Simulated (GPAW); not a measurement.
Wanted: an ASE script for a GPAW 26.7.0 run.

| Quantity | Value |
| --- | --- |
| Task | relaxation of cell and atoms |
| Functional | PBEsol |
| Potentials or basis | PAW data sets generated in the run's folder for this functional |
| Cutoff | 600 eV |
| Basis | pw |
| k mesh | 8 × 8 × 8 |
| Occupations | fermi-dirac, width 0.05 eV |
| Spin | no spin polarisation |
| Maxiter | 150 |
| Optimizer | BFGS |
| Fmax | 0.02 eV/Å |
| Max steps | 60 |
| Convergence | density=1e-05 forces=0.0001 |

Crystal: AgCl (Chlorargyrite).

```
Ag Cl
1.0
     0.00000    2.73500    2.73500
     2.73500    0.00000    2.73500
     2.73500    2.73500    0.00000
Ag Cl
1 1
Direct
  0.00000 0.00000 0.00000
  0.50000 0.50000 0.50000
```

One way to write it, as run:

run.py

```python
from ase import Atoms
from ase.filters import FrechetCellFilter
from ase.io import write
from ase.optimize import BFGS
from gpaw import GPAW, PW, setup_paths

setup_paths.insert(0, '.')

atoms = Atoms(['Ag', 'Cl'],
              cell=[[0.0, 2.735, 2.735],
                    [2.735, 0.0, 2.735],
                    [2.735, 2.735, 0.0]],
              scaled_positions=[[0.0, 0.0, 0.0],
                                [0.5, 0.5, 0.5]],
              pbc=True)

calc = GPAW(mode=PW(600),
            xc='PBEsol',
            kpts={'size': (8, 8, 8), 'gamma': True},
            occupations={'name': 'fermi-dirac', 'width': 0.05},
            nbands=23,
            convergence={'density': 1e-05, 'forces': 0.0001},
            maxiter=150,
            txt='gpaw.txt')
atoms.calc = calc
opt = BFGS(FrechetCellFilter(atoms), trajectory='relax.traj', logfile='-')
done = opt.run(fmax=0.02, steps=60)
calc.write('gs.gpw')
write('result.traj', atoms)
print('Converged:', done)
print('Cell:', atoms.cell.cellpar().round(4))
print('Volume:', round(atoms.get_volume(), 4))
print(atoms.get_scaled_positions().round(5))
```

Potentials or basis: PAW data sets generated in the run's folder for this functional, pw.

Command:

```sh
$ gpaw-setup -f PBEsol Ag Cl
$ OMP_NUM_THREADS=1 python run.py
```

It gave:

The relaxed volume is 20.24 Å³/atom. The relaxed cell is a = 3.854 Å, b = 3.854 Å, c = 3.854 Å, α = 60.00°, β = 60.00°, γ = 60.00° and the space group after relaxing (to 0.05 Å) is Fm-3m (No. 225). The energy gained by relaxing is 0.3 meV/atom, the ionic steps are 3 and the pressure after relaxing is 0.0 GPa. The band gap on the k mesh is 0.70 eV, indirect (least direct gap 3.21 eV).

Caveat: the real-space grid changes only in steps as the cell moves.

Wall time 65 s on 1 thread of AMD EPYC 7R43 64-Core Processor (Zen 3) (shared host), peak memory 0.19 GiB.
